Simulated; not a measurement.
Input for the unnamed code (plane-wave DFT, PAW):

```yaml
crystal:
  lattice:
    - [4.2380033356, 0.0, 0.0]
    - [0.0, 4.2380033356, 0.0]
    - [0.0, 0.0, 5.7641393927]
  atoms:
    - { symbol: Na, position: [0.5, 0.5, 0.5] }
    - { symbol: Na, position: [0.0, 0.0, 0.0] }
    - { symbol: B, position: [0.5, 0.5, 0.0] }
    - { symbol: B, position: [0.0, 0.0, 0.5] }
    - { symbol: H, position: [0.9933763343, 0.2360970399, 0.3785466104] }
    - { symbol: H, position: [0.0066236657, 0.7639029601, 0.3785466104] }
    - { symbol: H, position: [0.2360970399, 0.0066236657, 0.6214533896] }
    - { symbol: H, position: [0.4933763343, 0.2639029601, 0.1214533896] }
    - { symbol: H, position: [0.2639029601, 0.5066236657, 0.8785466104] }
    - { symbol: H, position: [0.7639029601, 0.9933763343, 0.6214533896] }
    - { symbol: H, position: [0.7360970399, 0.4933763343, 0.8785466104] }
    - { symbol: H, position: [0.5066236657, 0.7360970399, 0.1214533896] }
basis:
  ecutwfc: 420
kpoints:
  mp_grid: { grid: [4, 4, 4] }
hamiltonian:
  xc: hse06
scf:
  occupations: { method: gaussian, width: 0.02 }
output:
  forces: true
  stress: true
  eigenvalues: true
```

Command:
```bash
dft run input.yaml --threads 2 --pin off --max-ram 5120MiB --backend cpu --events-out ev --progress --plain --runs-dir out
```

Level of theory: DFT HSE06, scalar-relativistic, plane waves, PAW in the unnamed code.

From the run's log, abridged:

```
Warning: output.stress: scf.convergence.dr2_threshold = 1e-7 eV (the SCF's general default) is looser than the 1.2e-9 eV advised for a printed stress (1e-10 eV for each atom of the cell: 12). ...
Warning: output.stress: scf.exx.energy_threshold = 1e-6 eV is looser than the 1.2e-7 eV advised for a stress under a hybrid functional (1e-8 eV for each atom of the cell: 12). ...
Pseudopotentials: kind: paw
Pseudopotential: Na, paw, valence charge 9, recommended cutoff 420 eV (normal)
Pseudopotential: B, paw, valence charge 3, recommended cutoff 420 eV (normal)
Pseudopotential: H, paw, valence charge 1, recommended cutoff 420 eV (normal)
Functional definition: HSE06
Crystal: 12 atoms, lattice volume = 103.528 Å³
Basis set: ecut = 420 eV, 2003 PW (Γ), exchange–correlation on 60×60×80 points (8 copies of the dense FFT grid, shifted against one another)
Bands: 28, of which v1, the nominal top of the filled ones, is band 16 counted from 1 (15 counted from 0)
Symmetry: 8 space group operations
Space group: P-421c (ITA 114), of the structure as read, at distance tolerance 4.7e-5 Å
k-points: 18 of 64 (time reversal used)
Initial density: superposition of atomic densities (neutral atoms: chi_scale 0, normalization atom), corrected by the library's trained network
Initial wavefunctions: pseudopotential atomic-orbital guess
Functional: x = pbe(κ = 0.804, μ = 0.21951497), c = pbe(β = 0.06672455), warm-up for x = pbe(κ = 0.804, μ = 0.21951497) + 0.25 (exact − pbe) at short range (hse, ω = 0.20786987 Å⁻¹), c = pbe(β = 0.06672455); HSE06 as pw.x's `hse` composes it (authors' and Libxc's form: `xc: wpbeh`)
SCF iter   1: F=—  HF=-3415.522356 eV  |F-HF|=—  |Δ(HF+E_count)|=         —  Δρ=1.48e-3  dr2=1.86e-3  ethr=1.77e-3  ⟨swp⟩=2.0  Hψ=3506  notcnv=0
SCF iter   2: F=-3415.523317 eV  HF=-3415.523078 eV  |F-HF|=2.39e-4  |Δ(HF+E_count)|=   7.22e-4  Δρ=7.09e-4  dr2=4.17e-4  ethr=5.82e-6  ⟨swp⟩=3.7  Hψ=1088  notcnv=0  defer=15
SCF 1 stopped early in 2 iterations: F = -3415.523317 eV  dr2 = 4.17e-4
Initial density: handed on by an earlier stage of this run
Initial wavefunctions: those handed on with the density
Functional: x = pbe(κ = 0.804, μ = 0.21951497) + 0.25 (exact − pbe) at short range (hse, ω = 0.20786987 Å⁻¹), c = pbe(β = 0.06672455); HSE06 as pw.x's `hse` composes it (authors' and Libxc's form: `xc: wpbeh`)
Exchange kernel: α = 0.2500, screened, ω = 0.2079 Å⁻¹, Wigner–Seitz truncation, v(0) = 1041.6972 eV·Å³, q-mesh 4×4×4, nearest image of the exchange supercell L = 16.95 Å, pair-density grid 24×24×30, without the augmentation charges, whose exchange is taken in its separable form by FFT convolution over the k-point mesh (sized by the pseudopotential files, 30×30×40 at the most), smooth part of the exact exchange by density-matrix convolution
Frozen-core exchange: fock
SCF iter   1: F=—  HF=-3416.518537 eV  |F-HF|=—  |Δ(HF+E_count)|=         —  Δρ=4.58e-3  dr2=1.22e-2  ethr=1.30e-5  ⟨swp⟩=7.1  Hψ=2251  notcnv=0
SCF iter   2: F=—  HF=-3416.512196 eV  |F-HF|=—  |Δ(HF+E_count)|=   6.34e-3  Δρ=1.17e-3  dr2=1.07e-3  ethr=1.30e-5  ⟨swp⟩=3.0  Hψ=1354  notcnv=0
SCF iter   3: F=—  HF=-3416.516367 eV  |F-HF|=—  |Δ(HF+E_count)|=   4.17e-3  Δρ=6.78e-4  dr2=2.70e-4  ethr=2.10e-6  ⟨swp⟩=3.7  Hψ=1206  notcnv=0  defer=2
SCF iter   4: F=—  HF=-3416.516311 eV  |F-HF|=—  |Δ(HF+E_count)|=   5.55e-5  Δρ=1.83e-4  dr2=2.36e-5  ethr=5.90e-8  ⟨swp⟩=2.0  Hψ=1702  notcnv=0
SCF iter   5: F=—  HF=-3416.516347 eV  |F-HF|=—  |Δ(HF+E_count)|=   3.62e-5  Δρ=4.48e-5  dr2=2.33e-6  ethr=5.80e-8  ⟨swp⟩=3.3  Hψ=950  notcnv=0  defer=1
SCF iter   6: F=-3416.516351 eV  HF=-3416.516347 eV  |F-HF|=3.41e-6  |Δ(HF+E_count)|=   2.77e-7  Δρ=6.85e-6  dr2=7.37e-7  ethr=5.10e-9  ⟨swp⟩=3.6  Hψ=1163  notcnv=0  defer=2
SCF 2 stopped early in 6 iterations: F = -3416.516351 eV  dr2 = 7.37e-7
  Residual-converged pass: ⟨swp⟩=3.0  Hψ=952  notcnv=0  max |occ|·‖R‖ = 6.6e-6 eV (tolerance 6.7e-6 eV) dr2=7.39e-7  dr2_onsite=5.01e-9  max |Δocc| = 0.0e0
hybrid outer 1: dexx = +4.390e-3 eV, tail = 1.17e-5 eV
Exchange kernel: α = 0.2500, screened, ω = 0.2079 Å⁻¹, Wigner–Seitz truncation, v(0) = 1041.6972 eV·Å³, q-mesh 4×4×4, nearest image of the exchange supercell L = 16.95 Å, pair-density grid 24×24×30, without the augmentation charges, whose exchange is taken in its separable form by FFT convolution over the k-point mesh (sized by the pseudopotential files, 30×30×40 at the most), smooth part of the exact exchange by density-matrix convolution
Frozen-core exchange: fock
SCF iter   1: F=—  HF=-3416.516293 eV  |F-HF|=—  |Δ(HF+E_count)|=         —  Δρ=4.57e-5  dr2=1.25e-6  ethr=1.83e-7  ⟨swp⟩=5.4  Hψ=1204  notcnv=0
SCF iter   2: F=—  HF=-3416.516292 eV  |F-HF|=—  |Δ(HF+E_count)|=   5.92e-7  Δρ=6.63e-6  dr2=3.80e-8  ethr=3.41e-9  ⟨swp⟩=3.0  Hψ=993  notcnv=0
SCF iter   3: F=—  HF=-3416.516293 eV  |F-HF|=—  |Δ(HF+E_count)|=   1.64e-7  Δρ=4.86e-6  dr2=1.63e-8  ethr=4.67e-11  ⟨swp⟩=4.5  Hψ=1320  notcnv=0  defer=5
SCF iter   4: F=-3416.516293 eV  HF=-3416.516293 eV  |F-HF|=2.41e-10  |Δ(HF+E_count)|=   5.02e-9  Δρ=1.23e-6  dr2=6.68e-10  ethr=4.67e-11  ⟨swp⟩=3.1  Hψ=990  notcnv=0  defer=1
SCF 3 converged in 4 iterations: F = -3416.516293 eV  dr2 = 6.68e-10
  Residual-converged pass: ⟨swp⟩=2.9  Hψ=907  notcnv=0  max |occ|·‖R‖ = 1.1e-6 eV (tolerance 1.1e-6 eV) dr2=6.68e-10  dr2_onsite=2.93e-11  max |Δocc| = 0.0e0
hybrid outer 2: dexx = +1.546e-7 eV, tail = 5.02e-9 eV, Δε = 2.60e-3 eV (about 6.88e-5 eV left of the loop's levels), ΔF = 1.47e-3 eV/Å (tail 1.67e-4)
hybrid SCF converged: 2 outer / 10 inner (+2 warm-up), last move |dexx| = 1.55e-7 eV, tail = 5.02e-9 eV
Stability not checked: this state was not tested for a lower state beside it, because the functional holds exact exchange (a hybrid, or Hartree-Fock), whose exchange loop this test does not read (fock_operator; see scf.lower_state_search)
Free energy (F): -3416.516293 eV
Frozen-core exchange: fock
Harris-Foulkes:  -3416.516293 eV  (|F-HF|=2.41e-10)
Internal energy: -3416.516293 eV  (E = F + TS)
E sigma→0 (E₀):  -3416.516293 eV
Fermi energy:    2.269261 eV
--- Per-component energies (eV) ---
  E_band       = -581.467965
  E_kinetic    = 456.237969
  E_local      = -2953.660623  (includes V_loc(G=0)·N_el)
  E_nonlocal   = 265.715615
  E_hartree    = 1045.078442
  E_xc         = -176.467956
  E_vxc        = -219.557541  (∫ρ·V_xc dr)
  E_exx        = -111.946233  (= α·E_x^exact, valence–valence)
  E_paw        = -618.004305  (= ΣΔE_a)
  E_vpaw       = 3.541638  (= ΣTr[D̂ρ^β])
  E_aug_tail   = -0.010425  (compensation charges beyond the density's cutoff)
  E_ewald      = -1323.365839
  E_core_change = -0.092937  (= ΣΔE_core)
  E_smearing   =  0.000000  (= −TS)
--- Forces (eV/Å), atoms counted from 1 ---
  atom   1  Na     0.00000000     0.00000000     0.00000000
  atom   2  Na     0.00000000     0.00000000     0.00000000
  atom   3  B      0.00000000     0.00000000     0.00000000
  atom   4  B      0.00000000     0.00000000     0.00000000
  atom   5  H      0.00684017    -0.07992220     0.04830811
  atom   6  H     -0.00684017     0.07992220     0.04830811
  atom   7  H     -0.07992220    -0.00684017    -0.04830811
  atom   8  H      0.00684017     0.07992220    -0.04830811
  atom   9  H      0.07992220    -0.00684017     0.04830811
  atom  10  H      0.07992220     0.00684017    -0.04830811
  atom  11  H     -0.07992220     0.00684017     0.04830811
  atom  12  H     -0.00684017    -0.07992220    -0.04830811
--- Stress (GPa, compression-positive) ---
        0.974873       0.000000       0.000000
        0.000000       0.974873       0.000000
        0.000000       0.000000       0.884313
  P = ⅓ Tr σ = 0.9447 GPa (9.447 kbar)
--- Band table (eV; the first three rows and the last of 18) ---
  k-point 0: bands = ["-54.4793", "-54.4787", "-24.6572", "-24.6553", "-24.6553", "-24.6495", "-24.6495", "-24.6435", "-9.5559", "-8.0252", "-4.1825", "-2.6134", "-2.6134", "-2.1076", "-1.5149", "-1.5149", "6.1817", "6.8859", "7.0265", "8.7715", "8.7715", "9.0051", "10.4878", "11.6211", "12.8798", "12.8798", "13.1043", "13.7087"]
  k-point 1: bands = ["-54.4792", "-54.4788", "-24.6553", "-24.6545", "-24.6545", "-24.6503", "-24.6503", "-24.6457", "-9.3767", "-8.3163", "-3.8411", "-2.5605", "-2.5605", "-2.3980", "-1.5921", "-1.5921", "6.0534", "7.1487", "7.6078", "8.1753", "8.9637", "8.9637", "11.0525", "12.1152", "12.1152", "12.1652", "12.2008", "13.3833"]
  k-point 2: bands = ["-54.4790", "-54.4790", "-24.6529", "-24.6529", "-24.6519", "-24.6519", "-24.6506", "-24.6506", "-8.8969", "-8.8969", "-3.0994", "-3.0994", "-2.4983", "-2.4983", "-1.6784", "-1.6784", "6.4422", "6.4422", "8.4357", "8.4357", "9.1957", "9.1957", "10.5771", "10.5771", "11.5843", "11.5843", "14.1981", "14.1981"]
  k-point 17: bands = ["-54.4788", "-54.4788", "-24.6580", "-24.6580", "-24.6580", "-24.6580", "-24.6494", "-24.6494", "-8.0200", "-8.0200", "-3.5867", "-3.5867", "-3.5867", "-3.5867", "-2.5461", "-2.5461", "8.2063", "8.2063", "8.3788", "8.3788", "8.3788", "8.3788", "11.3732", "11.3732", "13.9894", "13.9894", "14.1314", "14.1314"]
```

Self-consistency was reached.

It took 29 s on 2 threads of Arm Neoverse V2, with other jobs on the host, peak memory 1.5 GiB.